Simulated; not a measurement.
# LiCl with a Cl vacancy — gradients around a point defect

Defect: a Cl vacancy, cell charge +1, 53 atoms; a supercell of LiCl (rock salt type, Fm-3m) built from a Materials Project structure (computed, not necessarily an observed phase), with all atoms left at the host's positions.

Space group Fm-3m (No. 225); a = 15.2527 Å.

```csv
site,Wyckoff,site symmetry,x,y,z
Li1,32f,.3m,0.3333,0.8333,0.8333
Li2,24e,4m.m,0.5000,0.0000,0.8333
Li6,48h,m.m2,0.8333,0.1667,0.0000
Li27,4a,m-3m,0.0000,0.5000,0.5000
Cl28,48i,m.m2,0.6667,0.1667,0.0000
Cl31,32f,.3m,0.8333,0.1667,0.1667
Cl41,24e,4m.m,0.0000,0.5000,0.3333
```

One atom of each set is listed; the run and its k-mesh use a cell of 53 atoms with edges of 10.79, 10.79, 10.79 Å.

The vacancy sits at fractional position (0.5000, 0.0000, 0.0000).

Method: Kohn–Sham DFT, PBE, plane waves and PAW, scalar-relativistic, 420 eV cutoff, Γ-centred 2×2×2 k-points, Fermi–Dirac smearing 0.01 eV, cell charge +1.

C_Q = eQV_zz/h, which is 24.18 MHz for Q = 1 b and V_zz = 10²¹ V/m²; η = (V_xx − V_yy)/V_zz.

Moments used: Q(7Li) = -40.10 mb; Q(35Cl) = -81.12 mb.

**Question.** List the sites by distance from the defect with their parameters.

**Answer.** The run is not spin-polarised.

```json
{"site": "Li2", "atoms alike": "6", "distance (Å)": "2.54", "to the next image (Å)": "9.17", "V_zz (10²¹ V/m²)": "0.14", "η": "0.00", "C_Q (MHz)": "-0.140"}
{"site": "Cl28", "atoms alike": "12", "distance (Å)": "3.60", "to the next image (Å)": "7.19", "V_zz (10²¹ V/m²)": "2.72", "η": "0.01", "C_Q (MHz)": "-5.34"}
{"site": "Li1", "atoms alike": "8", "distance (Å)": "4.40", "to the next image (Å)": "7.63", "V_zz (10²¹ V/m²)": "<0.005", "η": "–", "C_Q (MHz)": "≈0"}
{"site": "Cl41", "atoms alike": "6", "distance (Å)": "5.08", "to the next image (Å)": "8.04", "V_zz (10²¹ V/m²)": "0.28", "η": "0.00", "C_Q (MHz)": "-0.552"}
{"site": "Li6", "atoms alike": "12", "distance (Å)": "5.68", "to the next image (Å)": "5.68", "V_zz (10²¹ V/m²)": "-0.015", "η": "0.52", "C_Q (MHz)": "0.014"}
{"site": "Cl31", "atoms alike": "8", "distance (Å)": "6.23", "to the next image (Å)": "6.23", "V_zz (10²¹ V/m²)": "-0.44", "η": "0.00", "C_Q (MHz)": "0.868"}
{"site": "Li27", "atoms alike": "1", "distance (Å)": "7.63", "to the next image (Å)": "7.63", "V_zz (10²¹ V/m²)": "0.00", "η": "–", "C_Q (MHz)": "0"}
```

In the pure host every site is cubic and has no gradient, so all of these come from the defect and its images; values under about 0.05 can also be numerical noise.

The defect repeats with the cell of 53 atoms, so it feels its images. Li6, Cl31 and Li27 lie about as near to a second image as to the first, so V_zz and η there (zeros too) aren't those beside a lone defect. A uniform background compensates the cell's charge. The neighbours have not yet relaxed around the defect (largest force 0.81 eV/Å), and relaxing can change the values around it severalfold.

The run took 65 s of wall time (65 s of CPU time) and 1.3 GiB at its peak, on 1 thread of Arm Neoverse V1 (aarch64; 8 cores open to the job, memory cap 3.0 GiB, no GPU), a shared host with a load of 0.6 a core.
